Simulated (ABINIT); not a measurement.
SiC (Moissanite 3C):

```xyz
2
Lattice="0.0000 2.1790 2.1790 2.1790 0.0000 2.1790 2.1790 2.1790 0.0000" Properties=species:S:1:pos:R:3 pbc="T T T"
Si    0.0000    0.0000    0.0000
C     3.2685    3.2685    3.2685
```

```yaml
Program: ABINIT 10.8.3 (patched build)
Task: relaxation of cell and atoms
Functional: LDA
Potentials_or_basis: PseudoDojo NC SR LDA v0.4.1 standard
Cutoff: 1116 eV
k_mesh: 8 × 8 × 8
Occupations: fermi-dirac, width 0.05 eV
Spin: no spin polarisation
```

At the start: pressure -4.9 GPa; volume 10.35 Å³/atom.

Task: How do energy, volume and symmetry change on relaxing?

Result: Over 4 steps the energy falls by 3.5 meV/atom and the volume is 10.12 Å³/atom (-2.2 %); space group F-43m (No. 216, to 0.05 Å).

The path:
| step | energy change (eV) | largest force (eV/Å) | pressure (GPa) | volume (Å³) |
| --- | --- | --- | --- | --- |
| 1 | 0.0000 | 0.0000 | -4.87 | 20.69 |
| 2 | -0.0063 | 0.0000 | -1.65 | 20.39 |
| 3 | -0.0070 | 0.0000 | 0.04 | 20.23 |
| 4 | -0.0070 | 0.0000 | 0.00 | 20.24 |

Final structure:
```
Si C
1.0
     0.00000    2.16290    2.16290
     2.16290    0.00000    2.16290
     2.16290    2.16290    0.00000
Si C
1 1
Direct
  0.00000 0.00000 0.00000
  0.75000 0.75000 0.75000
```

Timing: the LDA cell relaxation behind this (2 atoms in its input) took 51 s of wall time on one thread of Arm Neoverse V1. Launch command: `abinit run.abi > log 2>&1`. The host was shared, so the time is rough.
